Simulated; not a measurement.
A calculation with the program of HCl (native input, structure typed inline):

Contents of input.yaml:

```yaml
crystal:
  lattice:
    - [-2.125369, 2.874181, 2.171904]
    - [2.125369, -2.874181, 2.171904]
    - [2.125369, 2.874181, -2.171904]
  atoms:
    - { symbol: Cl, position: [0.981476, 0.981476, 0.0] }
    - { symbol: H, position: [0.686524, 0.686524, 0.0] }
hamiltonian:
  xc: wpbeh
  pseudopotentials: { kind: paw }
kpoints:
  mp_grid: { grid: [5, 5, 5] }
scf:
  occupations: { method: fixed }
output:
  forces: true
  stress: true
  eigenvalues: true
```

Potentials or basis: built-in PAW.

Run with:

```sh
$ dft run input.yaml --threads 2 --pin off --max-ram 5120MiB --backend cpu --events-out ev --progress --plain --runs-dir out
```

The cell comes from a database or a generator and needn't be the stable form of this composition.

Write the same calculation in another form: ASE script, structure from a POSCAR.

As run:

File run.py:

```python
import json

import ase.io
import numpy as np
from ase.calculators.calculator import CalculationFailed, Calculator
from ase.stress import full_3x3_to_voigt_6_stress
from ase.units import GPa

import dft as az

class DftCalculator(Calculator):
    implemented_properties = ["energy", "free_energy", "forces", "stress", "magmom"]

    def calculate(self, atoms, properties, system_changes):
        super().calculate(atoms, properties, system_changes)
        structure = atoms.copy()
        structure.set_constraint()
        structure.set_momenta(None)
        structure.set_masses(None)
        outcome = (
            az.Crystal.from_ase(structure)
            .calculation()
            .basis(xc_grid=2)
            .kpoints(5, 5, 5)
            .functional("wpbeh")
            .pseudopotentials(kind="paw")
            .scf(tolerance=2e-10)
            .occupations(method="fixed")
            .forces()
            .stress()
            .run(threads=2)
        )
        if not outcome.report["converged"]:
            raise CalculationFailed("SCF not converged")
        report = outcome.report
        self.results = {
            "free_energy": report["lagrangian_ev"],
            "energy": report["lagrangian_ev"],
            "forces": np.array(report["forces_ev_ang"]),
            "stress": -GPa * full_3x3_to_voigt_6_stress(report["stress_gpa"]),
            "magmom": report["magnetization_mub"],
        }

np.set_printoptions(precision=5, suppress=True, linewidth=110)
atoms = ase.io.read("POSCAR", format="vasp")
atoms.calc = DftCalculator()
print(f"free energy {atoms.get_potential_energy():.6f} eV")
print("forces (eV/A)", atoms.get_forces(), sep="\n")
print("stress (GPa, Voigt, tension positive)", atoms.get_stress() / GPa, sep="\n")
print(f"moment {atoms.get_magnetic_moment():.4f} muB")
```

POSCAR

```
HCl
1.0
   -2.1253690000      2.8741810000      2.1719040000
    2.1253690000     -2.8741810000      2.1719040000
    2.1253690000      2.8741810000     -2.1719040000
Cl H
1 1
Direct
    0.9814760000      0.9814760000      0.0000000000
    0.6865240000      0.6865240000      0.0000000000
```

Potentials or basis: built-in PAW.

The run is started by

```console
$ python run.py
```

Both were run:

|  | native input, structure typed inline | ASE script, structure from a POSCAR |
| --- | --- | --- |
| Pressure | 0.1 GPa | 0.1 GPa |
| Largest force | 0.060 eV/Å | 0.060 eV/Å |
| Band gap on the k mesh | 6.63 eV, direct | 6.63 eV, direct |

Keys that steer only the numerical path or the files written may differ.

Caveat: odd divisions of the mesh miss points on the zone boundary, where band edges often lie, so the gap on the mesh can be too wide; the thresholds are loose for stress.

Cost: two timed runs behind this (wPBEh single point; inputs of 2 atoms) took 12 s of wall time each, on 2 threads of Arm Neoverse V2. The hosts were shared, and the program was a development build.
